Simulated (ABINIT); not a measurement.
# InAs (F-43m) in ABINIT: equation of state

How stiff is InAs in PBE, and what volume does it want? The cell is scaled to several volumes.

Program: ABINIT 10.8.3 (patched build). These are calculated values, not measurements. Logs are shortened: lines on timing, memory, paths and dates and some standing lists are left out, and cuts for length are marked. The log counts tension as positive stress, the text compression.

**1. Starting point**

Symmetry: F-43m, No. 216, cubic system. The conventional cell has a = 6.036 Å, b = 6.036 Å, c = 6.036 Å, α = 90.00°, β = 90.00°, γ = 90.00°. Around In (site symmetry -43m) lie 4 As at 2.61 Å. Around As (site symmetry -43m) lie 4 In at 2.61 Å.

**2. Equation of state, PBE**

The input, run.abi:

```
# Datasets: one volume each
ndtset 7
getwfk -1
scalecart1 3*0.9795861087
scalecart2 3*0.9864848297
scalecart3 3*0.9932883884
scalecart4 3*1.0000000000
scalecart5 3*1.0066227096
scalecart6 3*1.0131594038
scalecart7 3*1.0196128224

# Pseudopotentials
pp_dirpath "./"
pseudos "In.GGA_PBE-JTH.xml, As.GGA_PBE-JTH.xml"

# Structure
acell 8.0655335175 8.0655335175 8.0655335175
rprim
     0.0000000000     0.7071067812     0.7071067812
     0.7071067812     0.0000000000     0.7071067812
     0.7071067812     0.7071067812     0.0000000000
ntypat 2
znucl 49 33
natom 2
typat 1 2
xred
     0.0000000000     0.0000000000     0.0000000000
     0.7500000000     0.7500000000     0.7500000000

# Plane-wave basis
ecut 598.650497 eV
pawecutdg 44.0
pawxcdev 0

# k points
kptopt 1
ngkpt 8 8 8
nshiftk 1
shiftk 0.0 0.0 0.0

# Exchange and correlation
ixc 11

# Bands and occupations
nband 18
occopt 3
tsmear 0.05 eV

# SCF cycle
nstep 100
tolvrs 1.0e-9

# Output
iomode 3
prtwf 1
prtden 0
prteig 0
prtebands 0
```

Potentials or basis: JTH PAW PBE v2.0.

The run is started by

```
$ abinit run.abi > log 2>&1
```

run.abo:

```text
.Version 10.8.3 of ABINIT
 DATASET    1 : space group F-4 3 m (#216); Bravais cF (face-center cubic)
================================================================================
 Values of the parameters that define the memory need for DATASET  1.
     intxc =       0    ionmov =       0      iscf =      17    lmnmax =      18
     lnmax =       6     mgfft =      36  mpssoang =       3    mqgrid =    3001
     natom =       2  nloc_mem =       2    nspden =       1   nspinor =       1
    nsppol =       1      nsym =      24    n1xccc =       1    ntypat =       2
    occopt =       3   xclevel =       2
       mpw =        1747          nfft =       46656          nkpt =          29
 PAW method is used; the additional fine FFT grid is defined by:
   mgfftf=        48    nfftf =    110592
================================================================================
================================================================================
[... 71 lines left out ...]
 DATASET    7 : space group F-4 3 m (#216); Bravais cF (face-center cubic)
================================================================================
 Values of the parameters that define the memory need for DATASET  7.
     intxc =       0    ionmov =       0      iscf =      17    lmnmax =      18
     lnmax =       6     mgfft =      36  mpssoang =       3    mqgrid =    3001
     natom =       2  nloc_mem =       2    nspden =       1   nspinor =       1
    nsppol =       1      nsym =      24    n1xccc =       1    ntypat =       2
    occopt =       3   xclevel =       2
       mpw =        1964          nfft =       46656          nkpt =          29
 PAW method is used; the additional fine FFT grid is defined by:
   mgfftf=        50    nfftf =    125000
================================================================================
================================================================================

--------------------------------------------------------------------------------
------------- Echo of variables that govern the present computation ------------
--------------------------------------------------------------------------------
 -outvars: echo values of preprocessed input variables --------
            acell      8.0655335175E+00  8.0655335175E+00  8.0655335175E+00 Bohr
              amu      1.14820000E+02  7.49215900E+01
             ecut      2.20000000E+01 Hartree
           getwfk          -1
              ixc          11
           jdtset        1    2    3    4    5    6    7
         kptrlatt        8    0    0      0    8    0      0    0    8
          kptrlen1     6.32070767E+01
          kptrlen2     6.36522117E+01
          kptrlen3     6.40912063E+01
          kptrlen4     6.45242681E+01
          kptrlen5     6.49515936E+01
          kptrlen6     6.53733690E+01
          kptrlen7     6.57897712E+01
            natom           2
            nband          18
           ndtset           7
            ngfft          36      36      36
          ngfftdg1         48      48      48
          ngfftdg2         48      48      48
          ngfftdg3         48      48      48
          ngfftdg4         50      50      50
          ngfftdg5         50      50      50
          ngfftdg6         50      50      50
          ngfftdg7         50      50      50
             nkpt          29
            nstep         100
             nsym          24
           ntypat           2
           occopt           3
        pawecutdg      4.40000000E+01 Hartree
         pawxcdev           0
           prtden           0
        prtebands           0
           prteig           0
            rprim1     0.0000000000E+00  6.9267198023E-01  6.9267198023E-01
                       6.9267198023E-01  0.0000000000E+00  6.9267198023E-01
                       6.9267198023E-01  6.9267198023E-01  0.0000000000E+00
            rprim2     0.0000000000E+00  6.9755011263E-01  6.9755011263E-01
                       6.9755011263E-01  0.0000000000E+00  6.9755011263E-01
                       6.9755011263E-01  6.9755011263E-01  0.0000000000E+00
            rprim3     0.0000000000E+00  7.0236095512E-01  7.0236095512E-01
                       7.0236095512E-01  0.0000000000E+00  7.0236095512E-01
                       7.0236095512E-01  7.0236095512E-01  0.0000000000E+00
            rprim4     0.0000000000E+00  7.0710678120E-01  7.0710678120E-01
                       7.0710678120E-01  0.0000000000E+00  7.0710678120E-01
                       7.0710678120E-01  7.0710678120E-01  0.0000000000E+00
            rprim5     0.0000000000E+00  7.1178974407E-01  7.1178974407E-01
                       7.1178974407E-01  0.0000000000E+00  7.1178974407E-01
                       7.1178974407E-01  7.1178974407E-01  0.0000000000E+00
            rprim6     0.0000000000E+00  7.1641188486E-01  7.1641188486E-01
                       7.1641188486E-01  0.0000000000E+00  7.1641188486E-01
                       7.1641188486E-01  7.1641188486E-01  0.0000000000E+00
            rprim7     0.0000000000E+00  7.2097514092E-01  7.2097514092E-01
                       7.2097514092E-01  0.0000000000E+00  7.2097514092E-01
                       7.2097514092E-01  7.2097514092E-01  0.0000000000E+00
          spgroup         216
           tolvrs      1.00000000E-09
           tsmear      1.83746611E-03 Hartree
            typat      1  2
           useylm           1
           xangst1     0.0000000000E+00  0.0000000000E+00  0.0000000000E+00
                       4.4345863112E+00  4.4345863112E+00  4.4345863112E+00
           xangst2     0.0000000000E+00  0.0000000000E+00  0.0000000000E+00
                       4.4658168211E+00  4.4658168211E+00  4.4658168211E+00
           xangst3     0.0000000000E+00  0.0000000000E+00  0.0000000000E+00
                       4.4966165313E+00  4.4966165313E+00  4.4966165313E+00
           xangst4     0.0000000000E+00  0.0000000000E+00  0.0000000000E+00
                       4.5269999970E+00  4.5269999970E+00  4.5269999970E+00
           xangst5     0.0000000000E+00  0.0000000000E+00  0.0000000000E+00
                       4.5569810033E+00  4.5569810033E+00  4.5569810033E+00
           xangst6     0.0000000000E+00  0.0000000000E+00  0.0000000000E+00
                       4.5865726180E+00  4.5865726180E+00  4.5865726180E+00
           xangst7     0.0000000000E+00  0.0000000000E+00  0.0000000000E+00
                       4.6157872440E+00  4.6157872440E+00  4.6157872440E+00
            xcart1     0.0000000000E+00  0.0000000000E+00  0.0000000000E+00
                       8.3801536098E+00  8.3801536098E+00  8.3801536098E+00
            xcart2     0.0000000000E+00  0.0000000000E+00  0.0000000000E+00
                       8.4391707204E+00  8.4391707204E+00  8.4391707204E+00
            xcart3     0.0000000000E+00  0.0000000000E+00  0.0000000000E+00
                       8.4973737374E+00  8.4973737374E+00  8.4973737374E+00
            xcart4     0.0000000000E+00  0.0000000000E+00  0.0000000000E+00
                       8.5547901663E+00  8.5547901663E+00  8.5547901663E+00
            xcart5     0.0000000000E+00  0.0000000000E+00  0.0000000000E+00
                       8.6114460573E+00  8.6114460573E+00  8.6114460573E+00
            xcart6     0.0000000000E+00  0.0000000000E+00  0.0000000000E+00
                       8.6673661046E+00  8.6673661046E+00  8.6673661046E+00
            xcart7     0.0000000000E+00  0.0000000000E+00  0.0000000000E+00
                       8.7225737465E+00  8.7225737465E+00  8.7225737465E+00
             xred      0.0000000000E+00  0.0000000000E+00  0.0000000000E+00
                       7.5000000000E-01  7.5000000000E-01  7.5000000000E-01
            znucl       49.00000   33.00000

================================================================================

 chkinp: Checking input parameters for consistency, jdtset=   1.

 chkinp: Checking input parameters for consistency, jdtset=   2.
[... 40 lines left out ...]
 getcut: wavevector=  0.0000  0.0000  0.0000  ngfft=  48  48  48
         ecut(hartree)=     44.000   => boxcut(ratio)=   2.03458

--- Pseudopotential description ------------------------------------------------
- pspini: atom type   1  psp file is ./In.GGA_PBE-JTH.xml
 Pseudopotential format is: paw10
 basis_size (lnmax)=  6 (lmn_size= 18), orbitals=   0   0   1   1   2   2
 Spheres core radius: rc_sph= 2.50644782
 Shapefunction is BESSEL type: shapef(r,l)=aa(1,l)*jl(q(1,l)*r)+aa(2,l)*jl(q(2,l)*r)
 Radius for shape functions =  1.40569481
 Compensation charge density is not taken into account in XC energy/potential

- pspini: atom type   2  psp file is ./As.GGA_PBE-JTH.xml
 Pseudopotential format is: paw10
 basis_size (lnmax)=  6 (lmn_size= 18), orbitals=   0   0   1   1   2   2
 Spheres core radius: rc_sph= 2.10391912
 Shapefunction is BESSEL type: shapef(r,l)=aa(1,l)*jl(q(1,l)*r)+aa(2,l)*jl(q(2,l)*r)
 Radius for shape functions =  1.70360438
 Compensation charge density is not taken into account in XC energy/potential

   1.37430372E+03                                ecore*ucvol(ha*bohr**3)
--------------------------------------------------------------------------------

================================================================================

--- !BeginCycle
iteration_state: {dtset: 1, }
solver: {iscf: 17, nstep: 100, nline: 4, wfoptalg: 10, }
tolerances: {tolvrs: 1.00E-09, }
...
[... 1250 lines left out ...]
-Cartesian components of stress tensor (GPa)         [Pressure=  7.9591E-01 GPa]
- sigma(1 1)= -7.95909496E-01  sigma(3 2)=  0.00000000E+00
- sigma(2 2)= -7.95909496E-01  sigma(3 1)=  0.00000000E+00
- sigma(3 3)= -7.95909496E-01  sigma(2 1)=  0.00000000E+00

== END DATASET(S) ==============================================================
================================================================================

 -outvars: echo values of variables after computation  --------
            acell      8.0655335175E+00  8.0655335175E+00  8.0655335175E+00 Bohr
           etotal1    -1.7191935441E+02
           etotal2    -1.7192143248E+02
           etotal3    -1.7192308978E+02
           etotal4    -1.7192435070E+02
           etotal5    -1.7192528490E+02
           etotal6    -1.7192590790E+02
           etotal7    -1.7192625118E+02
            fcart1     3.7653768270E-31  3.7653768270E-31 -1.1296130481E-30
                      -3.7653768270E-31 -3.7653768270E-31  1.1296130481E-30
            fcart2     3.7390446591E-31  3.7390446591E-31 -1.1217133977E-30
                      -3.7390446591E-31 -3.7390446591E-31  1.1217133977E-30
            fcart3    -0.0000000000E+00 -0.0000000000E+00 -0.0000000000E+00
                      -0.0000000000E+00 -0.0000000000E+00 -0.0000000000E+00
            fcart4     2.3606469336E-29  2.3606469336E-29 -7.0819408008E-29
                      -2.3606469336E-29 -2.3606469336E-29  7.0819408008E-29
            fcart5    -0.0000000000E+00 -0.0000000000E+00 -0.0000000000E+00
                      -0.0000000000E+00 -0.0000000000E+00 -0.0000000000E+00
[... 38 lines left out ...]
                       0.0000000000E+00  0.0000000000E+00  0.0000000000E+00
           xangst1     0.0000000000E+00  0.0000000000E+00  0.0000000000E+00
                       4.4345863112E+00  4.4345863112E+00  4.4345863112E+00
           xangst2     0.0000000000E+00  0.0000000000E+00  0.0000000000E+00
                       4.4658168211E+00  4.4658168211E+00  4.4658168211E+00
           xangst3     0.0000000000E+00  0.0000000000E+00  0.0000000000E+00
                       4.4966165313E+00  4.4966165313E+00  4.4966165313E+00
           xangst4     0.0000000000E+00  0.0000000000E+00  0.0000000000E+00
                       4.5269999970E+00  4.5269999970E+00  4.5269999970E+00
           xangst5     0.0000000000E+00  0.0000000000E+00  0.0000000000E+00
                       4.5569810033E+00  4.5569810033E+00  4.5569810033E+00
           xangst6     0.0000000000E+00  0.0000000000E+00  0.0000000000E+00
                       4.5865726180E+00  4.5865726180E+00  4.5865726180E+00
           xangst7     0.0000000000E+00  0.0000000000E+00  0.0000000000E+00
                       4.6157872440E+00  4.6157872440E+00  4.6157872440E+00
             xred      0.0000000000E+00  0.0000000000E+00  0.0000000000E+00
                       7.5000000000E-01  7.5000000000E-01  7.5000000000E-01
 Calculation completed.
```

Run time: 3 min. Hardware: 1 thread of Arm Neoverse V2, shared host; peak memory 0.17 GiB.

Results:

```
Equilibrium volume : 29.65 Å³/atom (rough: see the caveat)
Bulk modulus       : 48 GPa (rough)
```

Energy against volume, from the lowest point:
```csv
volume (Å³/atom),energy (meV/atom)
25.840,93.84
26.389,65.56
26.939,43.01
27.489,25.86
28.039,13.15
28.588,4.67
29.138,0.00
```

Caveat: pressures at fixed basis lie under the slope of the energies; the minimum lies near or beyond the end of the volumes run.
